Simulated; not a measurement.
Space group Fd-3m:1 (No. 227). a = 7.324 Å, b = 7.324 Å, c = 7.324 Å, α = 90.00°, β = 90.00°, γ = 90.00°
```tsv
atom	site	symmetry	x	y	z
Sc	8a	-43m	0.5000	0.0000	0.5000
Ir	16d	.-3m	0.1250	0.6250	0.1250
```

Equation of state of this ScIr2 structure (not necessarily the ground state), with shape and atoms relaxed at each volume where symmetry leaves them free. It has no gap at any of these volumes. Level of theory: DFT PBEsol, scalar-relativistic, plane waves, PAW.

Plane waves to 420 eV, a k mesh through Γ of 8×8×8 on the computed 6-atom cell and Gaussian smearing (0.10 eV); no spin polarisation.

```json
{"V (Å³/atom)": "15.387", "E − E(largest V) (meV/atom)": "9.95", "P (GPa)": "17.01"}
{"V (Å³/atom)": "15.878", "E − E(largest V) (meV/atom)": "-27.64", "P (GPa)": "7.79"}
{"V (Å³/atom)": "16.369", "E − E(largest V) (meV/atom)": "-39.24", "P (GPa)": "0.01"}
{"V (Å³/atom)": "16.860", "E − E(largest V) (meV/atom)": "-28.89", "P (GPa)": "-6.57"}
{"V (Å³/atom)": "17.351", "E − E(largest V) (meV/atom)": "0.00", "P (GPa)": "-12.12"}
```

**Question.** Fit a third-order Birch–Murnaghan equation to E(V).

**Answer.** V0 = 16.37 Å³/atom, B0 = 238 GPa, B0' = 4.6.

Spin-orbit coupling is left out, which matters for the bands of heavy elements.

Wall times with 6 atoms in the input, where recorded: PBEsol single point (7 runs), 5.7 to 9.3 s each; PBEsol cell relaxation, 42 s. They ran on one thread of Arm Neoverse V2. Each time covers all that its run computed. The hosts were shared, and the program was a development build.
